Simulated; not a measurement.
A run of the program:

The input input.yaml:

```yaml
crystal:
  lattice:
    - [2.877, 0.0, 0.0]
    - [0.0, 2.877, 0.0]
    - [0.0, 0.0, 3.585]
  atoms:
    - { symbol: Pd, position: [0.5, 0.5, 0.5] }
    - { symbol: Mn, position: [0.0, 0.0, 0.0], spin: 4.0 }
hamiltonian:
  xc:
    exchange: hjs_pbesol
    correlation: pbesol
    exx: { coeff: 0.25, omega: 0.207 }
  pseudopotentials: { kind: paw }
magnetization:
  spin_polarized: true
kpoints:
  mp_grid: { grid: [5, 5, 4] }
  band_path:
    path:
      - [[0.0, 0.0, 0.0], [0.0, 0.5, 0.0], [0.5, 0.5, 0.0], [0.0, 0.0, 0.0], [0.0, 0.0, 0.5], [0.0, 0.5, 0.5], [0.5, 0.5, 0.5], [0.0, 0.0, 0.5]]
      - [[0.0, 0.5, 0.0], [0.0, 0.5, 0.5]]
      - [[0.5, 0.5, 0.0], [0.5, 0.5, 0.5]]
    npoints: 4
scf:
  occupations: { method: fermi_dirac, width: 0.05 }
  n_extra_bands: 6
output:
  forces: true
  stress: true
  eigenvalues: true
  fatbands: false
  write_density: true
  write_potential: true
  elf: true
  volumetric_format: npy
```

Potentials or basis: built-in PAW.

Run with:

```bash
$ dft run input.yaml --threads 2 --pin off --max-ram 5632MiB --backend cpu --events-out ev --progress --plain --runs-dir out
```

Hardware: 2 threads of AMD EPYC 7R13 Processor (Zen 3), with other jobs on the host.

Question: How long does it take, and how much memory?

Answer: Wall time 3.5 min on 2 threads of AMD EPYC 7R13 Processor (Zen 3), with other jobs on the host, peak memory 0.94 GiB. Counts: scf iterations 39, plane waves 575, k points 18, bands 23.
